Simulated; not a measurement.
Level of theory: DFT PBE, scalar-relativistic, plane waves, PAW. Settings: cutoff 420 eV, Γ-centred meshes spaced at most about 0.3 Å⁻¹, and about 0.25 Å⁻¹ or finer for metals (2π included), Gaussian smearing. No spin polarisation.

These are static total energies at zero pressure.

Two forms of LuH2 were relaxed alike.

1.

```
CELL_PARAMETERS angstrom
0.00000 2.50989 2.50989
2.50989 0.00000 2.50989
2.50989 2.50989 0.00000
ATOMIC_POSITIONS crystal
Lu 0.00000 0.00000 0.00000
H 0.25000 0.25000 0.25000
H 0.75000 0.75000 0.75000
```

2.

```
CELL_PARAMETERS angstrom
3.37605 0.00000 0.00000
0.00000 3.37605 0.00000
0.00000 0.00000 5.35575
ATOMIC_POSITIONS crystal
Lu 0.00000 0.50000 0.73731
Lu 0.50000 0.00000 0.26269
H 0.00000 0.00000 0.00000
H 0.50000 0.50000 0.00000
H 0.00000 0.50000 0.33553
H 0.50000 0.00000 0.66447
```

Question: Which would you expect to be lower, and how large is the difference?

Answer: Cell 1 is lower, by 203 meV/atom. Cell 1 has the fluorite type, space group Fm-3m (No. 225), 10.5 Å³/atom and no gap on its mesh; cell 2 has the Cu2Sb type, space group P4/nmm (No. 129), 10.2 Å³/atom and no gap. Counting H atoms around Lu (those within 1.25 times the shortest such distance or 1.15 times the sum of covalent radii; a plus sign parts nearer from farther groups), cell 1 has Lu 8 and cell 2 has Lu 5+4. The lower one is the more open, so pressure narrows the difference. In cell 1, Lu is surrounded by 8 H at 2.17 Å; H has 4 Lu at 2.17 Å and 6 H at 2.51 Å. In cell 2, Lu has 5 H at 2.15–2.20 Å and 4 H at 2.42 Å; H on a site of symmetry -4m2 is surrounded by 4 Lu at 2.20 Å and 8 H at 2.39–2.47 Å; H on a site of symmetry 4mm has 1 Lu at 2.15 Å, 4 Lu at 2.42 Å and 4 H at 2.47 Å. Origin: cell 1, reached from a cell as deposited in COD, among other starts; cell 2, invented.

With hydrogen, zero-point motion can shift such differences by 10 meV/atom or more. Cells relaxed within their symmetry can be saddle points.
